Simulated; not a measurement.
Bands of Ga$_{3}$Ni$_{2}$

```
Ga Ni
1.0
     4.05000    0.00000    0.00000
    -2.02500    3.50740    0.00000
     0.00000    0.00000    4.89000
Ga Ni
3 2
Direct
  0.00000 0.00000 0.00000
  0.33333 0.66667 0.62500
  0.66667 0.33333 0.37500
  0.33333 0.66667 0.13800
  0.66667 0.33333 0.86200
```

Atom numbers follow the list: Ga1, Ga2, Ga3, Ni4, Ni5.

The cell is COD entry 7221118, as deposited and not checked against the literature; nothing was relaxed. It is an old determination, and later ones may differ.

The calculation used DFT, PBE, all-electron LAPW, scalar-relativistic.

Sampling and basis: a Γ-centred 9×9×6 k mesh, Fermi–Dirac smearing of 0.05 eV, basis error target 0.5 meV/atom, spin-polarised from start moments Ni4 1.5, Ni5 1.5 μB (the moments died away, and the run ended non-magnetic).

Points in fractions of the reciprocal vectors of this cell: Γ (0, 0, 0), M (0.5, 0, 0), K (0.333, 0.333, 0), A (0, 0, 0.5), L (0.5, 0, 0.5), H (0.333, 0.333, 0.5). The path joins them by straight lines in the order Γ–M–K–Γ–A–L–H–A–L; legs that retrace an earlier one aren't tabulated. Energies are in eV from the Fermi level.

Q: Metal or insulator at this level of theory?

A: No gap opens: metallic or semimetallic.

Q: Tabulate bands 47 to 52, counted from the lowest band of the run, along the path.

A: 
```json
{"k (1/Å)": "0.00", "point": "Γ", "band 47": "-1.48", "band 48": "-0.91", "band 49": "1.34", "band 50": "1.34", "band 51": "3.03", "band 52": "3.17"}
{"k (1/Å)": "0.22", "point": "", "band 47": "-1.46", "band 48": "-0.93", "band 49": "0.11", "band 50": "0.64", "band 51": "2.29", "band 52": "4.06"}
{"k (1/Å)": "0.45", "point": "", "band 47": "-1.45", "band 48": "-1.07", "band 49": "-0.79", "band 50": "-0.36", "band 51": "1.70", "band 52": "3.31"}
{"k (1/Å)": "0.67", "point": "", "band 47": "-1.53", "band 48": "-1.37", "band 49": "-1.12", "band 50": "-1.10", "band 51": "1.21", "band 52": "1.87"}
{"k (1/Å)": "0.90", "point": "M", "band 47": "-1.66", "band 48": "-1.44", "band 49": "-1.35", "band 50": "-1.29", "band 51": "1.01", "band 52": "1.31"}
{"k (1/Å)": "1.02", "point": "", "band 47": "-1.66", "band 48": "-1.44", "band 49": "-1.33", "band 50": "-1.18", "band 51": "1.18", "band 52": "1.32"}
{"k (1/Å)": "1.15", "point": "", "band 47": "-1.66", "band 48": "-1.52", "band 49": "-1.16", "band 50": "-1.05", "band 51": "1.35", "band 52": "1.48"}
{"k (1/Å)": "1.28", "point": "", "band 47": "-1.65", "band 48": "-1.57", "band 49": "-1.02", "band 50": "-0.95", "band 51": "1.39", "band 52": "1.75"}
{"k (1/Å)": "1.41", "point": "K", "band 47": "-1.60", "band 48": "-1.60", "band 49": "-0.93", "band 50": "-0.93", "band 51": "1.39", "band 52": "1.95"}
{"k (1/Å)": "1.67", "point": "", "band 47": "-1.56", "band 48": "-1.51", "band 49": "-1.14", "band 50": "-0.88", "band 51": "1.84", "band 52": "2.27"}
{"k (1/Å)": "1.93", "point": "", "band 47": "-1.33", "band 48": "-1.16", "band 49": "-1.02", "band 50": "-0.63", "band 51": "2.86", "band 52": "2.88"}
{"k (1/Å)": "2.19", "point": "", "band 47": "-1.43", "band 48": "-0.94", "band 49": "-0.06", "band 50": "0.36", "band 51": "2.71", "band 52": "3.22"}
{"k (1/Å)": "2.45", "point": "Γ", "band 47": "-1.48", "band 48": "-0.91", "band 49": "1.34", "band 50": "1.34", "band 51": "3.03", "band 52": "3.17"}
{"k (1/Å)": "2.61", "point": "", "band 47": "-1.48", "band 48": "-0.38", "band 49": "1.45", "band 50": "1.45", "band 51": "2.73", "band 52": "3.36"}
{"k (1/Å)": "2.77", "point": "", "band 47": "-1.47", "band 48": "0.61", "band 49": "1.78", "band 50": "1.78", "band 51": "2.44", "band 52": "3.54"}
{"k (1/Å)": "2.93", "point": "", "band 47": "-1.50", "band 48": "1.42", "band 49": "2.23", "band 50": "2.23", "band 51": "2.66", "band 52": "3.82"}
{"k (1/Å)": "3.09", "point": "A", "band 47": "-1.53", "band 48": "1.51", "band 49": "2.51", "band 50": "2.51", "band 51": "3.55", "band 52": "3.89"}
{"k (1/Å)": "3.31", "point": "", "band 47": "-1.53", "band 48": "0.66", "band 49": "1.48", "band 50": "2.08", "band 51": "2.61", "band 52": "2.62"}
{"k (1/Å)": "3.54", "point": "", "band 47": "-1.53", "band 48": "-0.42", "band 49": "-0.18", "band 50": "1.17", "band 51": "1.73", "band 52": "2.09"}
{"k (1/Å)": "3.76", "point": "", "band 47": "-1.49", "band 48": "-1.19", "band 49": "-0.87", "band 50": "0.29", "band 51": "1.39", "band 52": "1.75"}
{"k (1/Å)": "3.99", "point": "L", "band 47": "-1.48", "band 48": "-1.45", "band 49": "-0.99", "band 50": "-0.08", "band 51": "1.29", "band 52": "1.64"}
{"k (1/Å)": "4.11", "point": "", "band 47": "-1.47", "band 48": "-1.46", "band 49": "-1.01", "band 50": "-0.40", "band 51": "0.62", "band 52": "2.62"}
{"k (1/Å)": "4.24", "point": "", "band 47": "-1.49", "band 48": "-1.43", "band 49": "-1.05", "band 50": "-0.90", "band 51": "0.14", "band 52": "3.94"}
{"k (1/Å)": "4.37", "point": "", "band 47": "-1.56", "band 48": "-1.40", "band 49": "-1.20", "band 50": "-1.13", "band 51": "-0.07", "band 52": "5.25"}
{"k (1/Å)": "4.50", "point": "H", "band 47": "-1.67", "band 48": "-1.45", "band 49": "-1.21", "band 50": "-1.21", "band 51": "-0.12", "band 52": "5.92"}
{"k (1/Å)": "4.76", "point": "", "band 47": "-1.64", "band 48": "-1.21", "band 49": "-1.02", "band 50": "-0.94", "band 51": "0.03", "band 52": "5.02"}
{"k (1/Å)": "5.02", "point": "", "band 47": "-1.59", "band 48": "-0.55", "band 49": "-0.30", "band 50": "0.00", "band 51": "0.58", "band 52": "3.96"}
{"k (1/Å)": "5.28", "point": "", "band 47": "-1.55", "band 48": "0.49", "band 49": "1.44", "band 50": "1.55", "band 51": "1.88", "band 52": "3.13"}
{"k (1/Å)": "5.54", "point": "A", "band 47": "-1.53", "band 48": "1.51", "band 49": "2.51", "band 50": "2.51", "band 51": "3.55", "band 52": "3.89"}
```

Run time: the run behind this (5 atoms in its input) needed 1.9 min of wall time on 2 threads (processor not recorded). The program was a development build.
